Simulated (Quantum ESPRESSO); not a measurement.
HgS:

```
Hg S
1.0
     0.00000    2.92585    2.92585
     2.92585    0.00000    2.92585
     2.92585    2.92585    0.00000
Hg S
1 1
Direct
  0.00000 0.00000 0.00000
  0.75000 0.75000 0.75000
```

Measurements of this composition are mostly on another form, of space group No. 152.

| Property | Result |
| --- | --- |
| Program | Quantum ESPRESSO 7.5 |
| Task | phonons |
| Functional | WC |
| Potentials or basis | PseudoDojo 0.4.1 SR PBE standard |
| Cutoff | 898 eV |
| Density cutoff | 3592 eV |
| k mesh | 8 × 8 × 8 |
| Occupations | methfessel-paxton, width 0.2 eV |
| Spin | no spin polarisation |
| Mixing beta | 0.5 |
| Most SCF iterations | 120 |
| SCF threshold | 4e-10 Ry |

Task: Where do the zone-centre optical modes lie?

Result: T2 at 178 cm⁻¹ (IR and Raman).

Optical modes at Γ, degenerate ones joined:
| cm⁻¹ | components | symmetry | active in |
| --- | --- | --- | --- |
| 178 | 3 | T2 | IR and Raman |

Timing: the WC phonon run behind this took 12 min of wall time on one thread of Arm Neoverse V1. The host was shared, so the time is rough.
